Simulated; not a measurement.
Crystal: MgTe.

```xyz
2
Lattice="0.0000 2.9724 2.9724 2.9724 0.0000 2.9724 2.9724 2.9724 0.0000" Properties=species:S:1:pos:R:3 pbc="T T T"
Te    2.9724    2.9724    2.9724
Mg    0.0000    0.0000    0.0000
```

The cell comes from a database or a generator and needn't be the stable form of this composition.

Program: an electronic-structure code. Alike in all runs: potentials or basis built-in PAW; cell as given.

**Question.** Order these runs on this cell by their band gap on the k mesh, lowest first.
A. level r2SCAN; spin off; k mesh 8 × 8 × 8; cutoff (eV) 500; smearing fermi-dirac 0.05 eV; points for each segment of the path 14
B. level PBE; spin off; k mesh 8 × 8 × 8; cutoff (eV) 420; smearing gaussian 0.024 eV
C. level r2SCAN; spin SOC, no magnetisation; k mesh 6 × 6 × 6; cutoff (eV) 500; smearing fermi-dirac 0.05 eV; points for each segment of the path 14
D. level PBEsol; spin SOC, no magnetisation; k mesh 6 × 6 × 6; cutoff (eV) 420; smearing fermi-dirac 0.05 eV; points for each segment of the path 14

**Answer.** D (0.15 eV), B (0.46 eV), C (0.72 eV), A (1.00 eV).

Caveats: spin-orbit coupling is left out, which moves the levels of the heavy elements (some runs).

A k mesh can miss the band edges.

Wall times with 2 atoms in the input: PBE single point, 0.83 s; r2SCAN band structure, 6.9 s; PBEsol band structure with spin-orbit coupling, 23 s; r2SCAN band structure with spin-orbit coupling, 51 s. They ran on 2 threads of Arm Neoverse V2. The times give a sense of scale, and aren't a controlled comparison. The hosts were shared with other jobs. The program was a development build.
